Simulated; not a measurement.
# Donors, acceptors and traps in GaP (F-43m)

Plane-wave DFT, PBE, scalar-relativistic PAW potentials, cutoff 420 eV, no spin-orbit coupling; collinear spin where a cell may carry moments. Host GaP (F-43m), Kohn–Sham gap 1.58 eV. Supercells of the given numbers of host atoms, atoms relaxed at the host's cell, one site and start each; cells this small leave errors of tenths of an eV. Charged cells carry image-charge and alignment terms; levels count from the valence band top.

| defect | host atoms | levels between neighbouring charges (eV) |
| --- | --- | --- |
| Cr on a Ga site (a) | 32 | (+1/0) 0.30, (0/-1) 0.88 |
| Ge on a Ga site (a) | 32 | (+1/0) 1.28, (0/-1) over the conduction bottom |
| Sb on a Ga site (a) | 32 | (+2/+1) 0.45, (+1/0) 0.86 |

Q: Which charge does each defect take with the Fermi level 0.1 eV inside either band edge, and what does it do to the carriers?

A: A charge q is lowest where E(q) + qE_F is least, so a level marks the Fermi energy at which two charges cost the same; where a level to a lower charge lies under the one before it, the charge between is skipped.
- Cr on a Ga site (a): +1 near the valence top, -1 near the conduction bottom; amphoteric: it gives electrons in p-type and takes them in n-type material (partly filled band).
- Ge on a Ga site (a): +1 near the valence top, 0 near the conduction bottom; deep donor (partly filled band).
- Sb on a Ga site (a): +2 near the valence top, 0 near the conduction bottom; deep donor (partly filled band).

Where marked, a charge state leaves a partly filled band, of the host or of a defect level that is degenerate or spread by the small cell, so the level is doubtful. Only the charges computed compete, so others of either sign may be missing and a defect may be amphoteric. A level outside the gap means that the carrier costs less in a host band than on the defect. Shallow levels can't be resolved in cells this small, and a functional that widens the gap moves the band edges away from deep levels, so a level near an edge here may be deep in the real crystal.

Spin-orbit coupling, left out, matters for the members with heavy elements.

Cost: about 60 core-minutes for the runs cited, on Arm Neoverse V1, Intel Xeon Platinum 8259CL (Skylake/Cascade Lake) (shared hosts).